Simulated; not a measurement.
Band structure of LaAs

```
La As
1.0
     0.00000    3.06250    3.06250
     3.06250    0.00000    3.06250
     3.06250    3.06250    0.00000
La As
1 1
Direct
  0.00000 0.00000 0.00000
  0.50000 0.50000 0.50000
```

Atoms are numbered in the order listed.

The cell is COD entry 9008656, as deposited and not checked against the literature; nothing was relaxed.

No spin–orbit coupling, which matters for the heavy atoms here.

All numbers below come from an electronic-structure code, DFT, r2SCAN, all-electron LAPW, scalar-relativistic.

Sampling and basis: a Γ-centred 12×12×12 k mesh, Fermi–Dirac smearing of 0.05 eV, basis error target 1 meV/atom, no spin polarisation.

Points in fractions of the reciprocal vectors of this cell: Γ (0, 0, 0), X (0.5, 0, 0.5), U (0.625, 0.25, 0.625), K (0.375, 0.375, 0.75), L (0.5, 0.5, 0.5), W (0.5, 0.25, 0.75). The path joins them by straight lines in the order Γ–X–U–K–Γ–L–W–X; legs that retrace an earlier one aren't tabulated. Energies are in eV from the Fermi level.

**Question.** Metal or insulator at this level of theory?

**Answer.** No gap opens: metallic or semimetallic.

**Question.** Tabulate bands 22 to 29, counted from the lowest band of the run, along the path.

**Answer.** 
```csv
k (1/Å),point,band 22,band 23,band 24,band 25,band 26,band 27,band 28,band 29
0.00,Γ,-16.29,-10.37,0.00,0.00,0.00,1.84,1.84,1.84
0.21,,-16.30,-10.21,-0.94,-0.16,-0.16,1.53,2.21,2.21
0.41,,-16.35,-9.89,-2.04,-0.37,-0.37,0.96,2.78,2.78
0.62,,-16.40,-9.78,-2.25,-0.41,-0.41,0.45,2.99,3.05
0.82,,-16.45,-9.92,-1.68,-0.35,-0.35,0.11,3.05,3.10
1.03,X,-16.46,-10.02,-1.25,-0.30,-0.30,-0.01,3.07,3.10
1.10,,-16.46,-10.00,-1.25,-0.50,-0.36,0.17,3.07,3.10
1.17,,-16.45,-9.95,-1.26,-0.81,-0.50,0.45,3.06,3.09
1.24,,-16.44,-9.87,-1.27,-1.16,-0.70,0.76,3.05,3.07
1.32,,-16.43,-9.77,-1.51,-1.29,-0.93,1.10,3.02,3.03
1.39,U,-16.41,-9.65,-1.85,-1.30,-1.15,1.47,2.98,2.99
1.51,,-16.41,-9.59,-2.02,-1.32,-1.27,1.78,2.84,3.05
1.64,,-16.44,-9.54,-2.15,-1.34,-1.33,2.20,2.58,3.09
1.77,,-16.44,-9.54,-2.15,-1.34,-1.33,2.20,2.58,3.09
1.89,,-16.41,-9.59,-2.02,-1.32,-1.27,1.78,2.84,3.05
2.02,K,-16.41,-9.65,-1.85,-1.30,-1.15,1.47,2.98,2.99
2.23,,-16.35,-9.36,-2.60,-1.66,-1.28,2.56,2.75,2.85
2.45,,-16.31,-9.38,-2.67,-1.74,-1.09,2.38,2.60,2.95
2.67,,-16.29,-9.75,-1.97,-1.33,-0.69,2.02,2.24,2.80
2.89,,-16.28,-10.18,-0.79,-0.55,-0.22,1.84,1.95,2.21
3.10,Γ,-16.29,-10.37,0.00,0.00,0.00,1.84,1.84,1.84
3.28,,-16.29,-10.24,-0.51,-0.32,-0.32,1.87,1.99,1.99
3.46,,-16.30,-9.90,-1.49,-0.93,-0.93,1.94,2.32,2.32
3.64,,-16.31,-9.46,-2.42,-1.46,-1.46,2.17,2.69,2.69
3.82,,-16.31,-9.10,-3.09,-1.81,-1.81,2.48,2.90,2.90
3.99,L,-16.32,-8.95,-3.33,-1.93,-1.93,2.65,2.95,2.95
4.14,,-16.33,-9.02,-3.21,-1.87,-1.85,2.62,2.90,2.95
4.28,,-16.35,-9.20,-2.88,-1.71,-1.66,2.52,2.76,2.98
4.43,,-16.40,-9.41,-2.46,-1.50,-1.45,2.42,2.56,3.05
4.57,,-16.46,-9.57,-2.09,-1.32,-1.31,2.37,2.40,3.11
4.72,W,-16.52,-9.63,-1.93,-1.25,-1.25,2.36,2.36,3.13
4.82,,-16.52,-9.67,-1.80,-1.29,-1.17,1.88,2.70,3.12
4.92,,-16.50,-9.77,-1.44,-1.29,-1.03,1.34,2.91,3.11
5.03,,-16.48,-9.89,-1.27,-0.96,-0.83,0.80,3.02,3.10
5.13,,-16.47,-9.98,-1.25,-0.55,-0.50,0.31,3.06,3.10
5.23,X,-16.46,-10.02,-1.25,-0.30,-0.30,-0.01,3.07,3.10
```

The run behind this (2 atoms in its input) took 20 s of wall time on one thread (processor not recorded). The program was a development build.
